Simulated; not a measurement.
# A vibration from a frozen displacement in CdTe

The calculation used an electronic-structure code, DFT r2SCAN, scalar-relativistic, plane waves, PAW. Cutoff 500 eV, Γ-centred 8×8×8 k-points, Gaussian smearing of 0.05 eV. Spin–orbit coupling is left out, which matters for the heavy elements here. No spin polarisation. Energies are free energies at this smearing, counted from the undisturbed cell; pressure is positive in compression.

Zero of the scan (as given, not relaxed at this level; it stands at 3.2 GPa):

```xyz
2
Lattice="0.0000 3.2050 3.2050 3.2050 0.0000 3.2050 3.2050 3.2050 0.0000" Properties=species:S:1:pos:R:3 pbc="T T T"
Cd    0.0000    0.0000    0.0000
Te    4.8075    4.8075    4.8075
```

Every Cd atom is moved by x along the Cartesian unit vector (0.707, 0.707, 0.000); the cell and all other atoms stay fixed. The cell's volume is 65.84 Å³; the moved atoms weigh 112.414 u together and the others 127.600 u. Some rows repeat others by symmetry and weren't run.

| x (Å) | ΔE (meV/cell) | total force on the moved atoms along the move (eV/Å) | pressure (GPa) |
| --- | --- | --- | --- |
| -0.5000 | 746.22 | 3.3702 | 7.9921 |
| -0.4375 | 553.97 | 2.7926 | 6.8057 |
| -0.3750 | 395.87 | 2.2762 | 5.8114 |
| -0.3125 | 268.33 | 1.8133 | 4.9953 |
| -0.2500 | 168.27 | 1.3955 | 4.3449 |
| -0.1875 | 93.13 | 1.0143 | 3.8499 |
| -0.1250 | 40.91 | 0.6607 | 3.5023 |
| -0.0625 | 10.15 | 0.3257 | 3.2961 |
| 0.0000 | 0.00 | 0.0000 | 3.2277 |
| 0.0625 | 10.15 | -0.3257 | 3.2961 |
| 0.1250 | 40.91 | -0.6607 | 3.5023 |
| 0.1875 | 93.13 | -1.0143 | 3.8499 |
| 0.2500 | 168.27 | -1.3955 | 4.3449 |
| 0.3125 | 268.33 | -1.8133 | 4.9953 |
| 0.3750 | 395.87 | -2.2762 | 5.8114 |
| 0.4375 | 553.97 | -2.7926 | 6.8057 |
| 0.5000 | 746.22 | -3.3702 | 7.9921 |

Q: What frequency belongs to this motion?

A: The force constant is k = −dF/dx = 5.211 eV/Å², from the parabola through x = -0.0625, 0 and 0.0625. In every cell the moved atoms swing against the rest, so the mass is μ = m₁m₂/(m₁ + m₂) = 59.763 u, and ν̃ = 521.5 cm⁻¹ × √(|k|/μ) = 154 cm⁻¹, at this cell's pressure of 3.2 GPa. To first order in x, and within 1 %, the force on every atom lies along the move and, within each of the two groups, in proportion to the atom's mass, so this is itself a mode at the zone centre of this cell, taken without macroscopic field (the transverse frequency in a polar insulator).

Q: How far does the harmonic law reach?

A: At x = -0.500 Å, kx²/2 = 651.39 meV against the computed 746.22 meV (+14.6 %): the well stiffens in this direction at large amplitude.

Q: The pressure changes with x². What does that say about the frequency under compression?

A: With E = k(V)x²/2, k ∝ V^(−2γ) and x scaling with the cell as V^(1/3), P − P0 = −∂E/∂V = (2γ − 2/3) ΔE/V. At x = 0.1250 Å, V(P − P0) = 65.84 × 0.27454 / 160.2 eV = 112.83 meV and ΔE = 40.91 meV, so γ = 1/3 + V(P − P0)/(2ΔE) = 1.71. This is the Grüneisen parameter of the motion under uniform scaling of the cell: shrinking the cell evenly by 1 % in volume raises the frequency by about 1.71 %.

Cost: 9 of the runs behind this (r2SCAN single point; inputs of 2 atoms) needed 25 to 37 s of wall time each (median 31 s), on one thread of Intel Xeon at 2.5 GHz (Skylake/Cascade Lake) or virtual AMD Turin (Zen 5). Launch command: `dft run input.yaml --threads 1 --pin off --max-ram 2560MiB --backend cpu --events-out ev --progress --plain --runs-dir out`. The hosts were shared, and the program was a development build.
